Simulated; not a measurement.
**A point defect in BP**

Computed with an electronic-structure code, DFT PBE, scalar-relativistic, plane waves, PAW. Run with 420 eV cutoff, 2×2×2 k-mesh, shifted by half a step, Gaussian smearing of 0.01 eV, collinear spin in charge +1, -1 alone.

Host crystal, relaxed:

```cif
data_structure
_symmetry_space_group_name_H-M 'P 1'
_symmetry_Int_Tables_number 1
_cell_length_a 3.1997
_cell_length_b 3.1997
_cell_length_c 5.3056
_cell_angle_alpha 90.000
_cell_angle_beta 90.000
_cell_angle_gamma 120.000
_cell_volume 47.04
loop_
_atom_site_label
_atom_site_type_symbol
_atom_site_fract_x
_atom_site_fract_y
_atom_site_fract_z
_atom_site_occupancy
B1 B 0.66667 0.33333 0.50038 1
B2 B 0.33333 0.66667 0.00038 1
P1 P 0.66667 0.33333 0.87462 1
P2 P 0.33333 0.66667 0.37462 1
```

Supercell of 36 atoms, rows in host cell vectors: 1 -1 1; 1 2 1; -2 -1 1. Atoms relax at the host's cell from a start displaced at random by 0.05 Å near the defect, so other minima may exist. The cell is small, so energies carry finite-size errors of tenths of an eV. The host's Kohn–Sham gap is 1.08 eV. Atoms are taken from and returned to the elements' standard states. Charged cells are corrected for image charges with the computed static dielectric tensor (mean 9.2) and aligned with the host's potential at far atoms (alignment terms reach 0.59 eV). No band-filling term is added, and the Fermi level counts from the host's valence band top.

Spin-orbit coupling is left out, which matters for the bands and energies of heavy elements. Starting moments were lost in some runs.

The defect is a foreign atom on a P site at (0.667, 0.333, 0.875) of the host cell.

| charge | E_f at the valence band top (eV) | over the neutral state (eV) | moment (μB) | largest move (Å) | atoms near the site |
| --- | --- | --- | --- | --- | --- |
| +1 | 3.14 | 0.45 | 0.00 | 0.20 | 1 B at 2.16 Å, 3 B at 2.17 Å |
| 0 | 2.69 | 0.00 | 0.00 | 0.21 | 3 B at 2.15 Å, 1 B at 2.17 Å |
| -1 | 4.27 | 1.57 | 0.50 | 0.22 | 3 B at 2.16 Å, 1 B at 2.18 Å |

Among the charges computed the stable one is 0 at the valence band top and stays so across the gap. In charge +1, -1 the extra carrier would gain by moving to a band edge of the host, so it isn't bound in the gap. In charge +1, -1 the cell has partly filled bands: a level of the defect may be part filled, the carrier may sit in the host's bands, or levels may cross between the k points, so transitions that involve it are doubtful. Fractional moments come from partly filled bands of the small cell.

**Question.** Which element is it? Judge by the nearest distance in charge 0 and covalent radii.
A. Ba
B. S
C. Sb
D. Y
E. Ta

**Answer.** C. The nearest neighbour is B at 2.15 Å, and the summed covalent radii with B are 2.99 Å for Ba, 1.89 Å for S, 2.23 Å for Sb, 2.54 Å for Ta, 2.74 Å for Y, so Sb fits best. Bonds can miss such sums by a tenth of an ångström or more.

This wurtzite form isn't the usual stable structure of the compound.

Cost: 7 of the runs behind this (inputs of 2 to 36 atoms) needed 0.82 to 35 s of wall time each (median 14 s), on 1 to 8 threads of Arm Neoverse V1 or Intel Xeon 6975P-C (Granite Rapids), where recorded. For example: PBE single point, 3.5 s on 4 threads; PBE relaxation (3 runs), 14 to 35 s each on 4 threads. Launch command of the longest: `dft run input.yaml --threads 4 --pin off --max-ram 10240MiB --backend cpu --events-out ev --progress --plain --runs-dir out`. Each time covers all that its run computed. Some machines were shared with other jobs. The program was a development build.
